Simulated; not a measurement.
SrLu2O4: do the settings matter for the field gradients?

This input was run with an electronic-structure code:

```yaml
crystal:
  lattice:
    - [1.656307, -5.473285, 0.0]
    - [1.656307, 5.473285, 0.0]
    - [0.0, 0.0, 11.024856]
  atoms:
    - { symbol: Sr, position: [0.389298, 0.610702, 0.25] }
    - { symbol: Sr, position: [0.610702, 0.389298, 0.75] }
    - { symbol: Lu, position: [0.866034, 0.133966, 0.928256] }
    - { symbol: Lu, position: [0.866034, 0.133966, 0.571744] }
    - { symbol: Lu, position: [0.133966, 0.866034, 0.071744] }
    - { symbol: Lu, position: [0.133966, 0.866034, 0.428256] }
    - { symbol: O, position: [0.5, 0.5, 0.0] }
    - { symbol: O, position: [0.5, 0.5, 0.5] }
    - { symbol: O, position: [0.946139, 0.053861, 0.75] }
    - { symbol: O, position: [0.763846, 0.236154, 0.106844] }
    - { symbol: O, position: [0.763846, 0.236154, 0.393156] }
    - { symbol: O, position: [0.236154, 0.763846, 0.606844] }
    - { symbol: O, position: [0.236154, 0.763846, 0.893156] }
    - { symbol: O, position: [0.053861, 0.946139, 0.25] }
kpoints:
  mp_grid: { grid: [9, 9, 2] }
scf:
  occupations: { method: fermi_dirac, width: 0.02 }
hamiltonian:
  xc: revpbe
  pseudopotentials: { kind: paw, frozen_core: stored }
output:
  forces: true
  stress: true
  populations: true
  efg: { quadrupole_moments_barn: { Sr: 0.305, Lu: 3.49, O: -0.02558 } }
```

```sh
dft run input.yaml --threads 1 --pin off --max-ram 3072MiB --backend cpu --events-out ev --progress --plain --runs-dir out
```

It converged. Of its output the block on the nuclei alone is shown, without the SCF iterations, energies, forces and stress (one atom of each set):

```
--- PAW observables at the nuclei: V_zz in 10²¹ V/m², potentials from the cell's mean, atoms counted from 1 ---
  atom   1  Sr V_zz =    +5.221342   η = 0.2734   by run symmetry: allowed   C_q = +38.5067 MHz
            electrostatic potential = -5514.183408 V   contact ρ = none
  atom   3  Lu V_zz =   -16.226243   η = 0.7662   by run symmetry: allowed   C_q = -1369.2974 MHz
            electrostatic potential = -13869.725566 V   contact ρ = none
  atom   7  O  V_zz =    +1.501513   η = 0.1144   by run symmetry: allowed   C_q = -0.9287 MHz
            electrostatic potential = -627.927492 V   contact ρ = none
  atom   9  O  V_zz =    +1.053985   η = 0.8586   by run symmetry: allowed   C_q = -0.6519 MHz
            electrostatic potential = -628.860741 V   contact ρ = none
  atom  10  O  V_zz =    -1.886147   η = 0.2789   by run symmetry: allowed   C_q = +1.1666 MHz
            electrostatic potential = -628.446332 V   contact ρ = none
```

**Question.** Can these gradients be trusted, and how do they compare with a run on standard settings?

**Answer.** As results of these settings, within the limits told below. Against the standard input the change is `hamiltonian.xc`: pbe → revpbe; `kpoints.mp_grid.grid`: [7, 7, 2] → [9, 9, 2]. A site carries the number of its first atom; V_zz in 10²¹ V/m².

```json
{"site": "Sr", "V_zz standard": "5.31", "η standard": "0.27", "V_zz here": "5.22", "η here": "0.27"}
{"site": "Lu", "V_zz standard": "-16.29", "η standard": "0.76", "V_zz here": "-16.23", "η here": "0.77"}
{"site": "O7", "V_zz standard": "1.46", "η standard": "0.04", "V_zz here": "1.50", "η here": "0.11"}
{"site": "O9", "V_zz standard": "1.08", "η standard": "0.73", "V_zz here": "1.05", "η here": "0.86"}
{"site": "O10", "V_zz standard": "-1.87", "η standard": "0.29", "V_zz here": "-1.89", "η here": "0.28"}
```

The largest change of V_zz is on Sr, from 5.31 to 5.22. In per cent, |V_zz| changes by -2 on Sr, 0 on Lu, -2 to +3 on O (all sites that start above 0.5). SCF iterations: 9 and 9.

On the reference run: The largest force is 0.3 eV/Å, so the atoms aren't at the calculated equilibrium and relaxing them would move these values. Without spin–orbit coupling the gradients at and beside Lu can be off by some per cent, at some sites by more.

Cost: of two timed runs behind this (inputs of 14 atoms), the shorter took 44 s of wall time and the longer 73 s, on one thread of Intel Xeon Platinum 8375C (Ice Lake). The hosts were shared, so the times are rough. The program was a development build.
